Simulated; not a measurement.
Spin spirals in VBr2O (P-1)

The geometry is a structure from the Materials Project, held fixed and not relaxed.

Functional, mesh and filling: LDA, 8×8×4 k mesh, Fermi–Dirac smearing of 0.02 eV. PAW means the program on its default frozen-core files. Site moments are integrated in spheres about the atoms.

Input of the first run:

```yaml
crystal:
  lattice:
    - [3.6039327231, 0.0, 0.0]
    - [0.0009709601, 3.6672201924, 0.0]
    - [1.7373649232, 1.805339238, 6.5712062559]
  atoms:
    - { symbol: V, position: [0.0, 0.0, 0.0], spin: 0.8, spin_axis: [1.0, 0.0, 0.0] }
    - { symbol: Br, position: [0.86997742, 0.36731617, 0.26932662] }
    - { symbol: Br, position: [0.13002258, 0.63268383, 0.73067338] }
    - { symbol: O, position: [0.5, 0.0, 0.0] }
magnetization:
  noncollinear: true
  spin_spiral: { q: [0.0, 0.0, 0.0] }
kpoints:
  mp_grid: { grid: [8, 8, 4] }
scf:
  occupations: { method: fermi_dirac, width: 0.02 }
  lower_state_search: "off"
hamiltonian:
  xc: lda
  pseudopotentials: { kind: paw }
output:
  eigenvalues: false
```

Command: `dft run input.yaml --threads 2 --pin off --max-ram 6144MiB --backend cpu --events-out ev --progress --plain --runs-dir out`

The input for «spiral at 1 of the way from Γ to X» by PAW differs from it in these lines, output keys apart:

```diff
-  spin_spiral: { q: [0.0, 0.0, 0.0] }
+  spin_spiral: { q: [0.0, 0.5, 0.0] }
```

Flat spirals without spin–orbit coupling: moments start in the xy plane and turn about z by q·R from cell to cell, and their directions inside a cell are free. q runs from Γ to X = (0.000, 0.500, 0.000) in reciprocal cell vectors. Energies count from each method's run at q = 0. Each q is a vector of the k mesh, and the mesh is shifted by q/2 where needed, so that both spin components are sampled on the same points as at q = 0.

```
fraction of Γ–X  q (1/Å)  ΔF PAW (meV/cell)  largest moment, PAW (μB)
          0.000    0.000                0.0                      0.78
          0.250    0.222               -2.4                      0.76
          0.500    0.444               -6.3                      0.72
          0.750    0.666               -3.4                      0.70
          1.000    0.888               -1.3                      0.69
```

The lowest point lies at 0.500 of the way, 6.3 meV/cell under q = 0, so a modulated state wins along this line.

Question: A further pair of PAW runs: spiral at 0.5 of the way from Γ to X, mesh halved and not shifted, against the same at q = 0. What is the energy difference?

Answer: -1.6 meV/cell, with a largest moment of 0.75 μB. The halved mesh isn't converged.

The PAW files were made with PBE; the program remakes their cores once for the run's functional and then keeps them frozen. The runs typed with the search for lower states off end where their start leads. The magnetic state is the one that this cell and start allow. It needn't be the compound's measured order, which may need a larger cell or be absent.

Time and hardware: 7 timed runs behind this (inputs of 4 atoms) needed 14 s to 1.8 min of wall time each (median 89 s), on 2 threads of Intel Xeon Platinum 8259CL (Skylake/Cascade Lake). The hosts were shared with other jobs. The program was a development build.
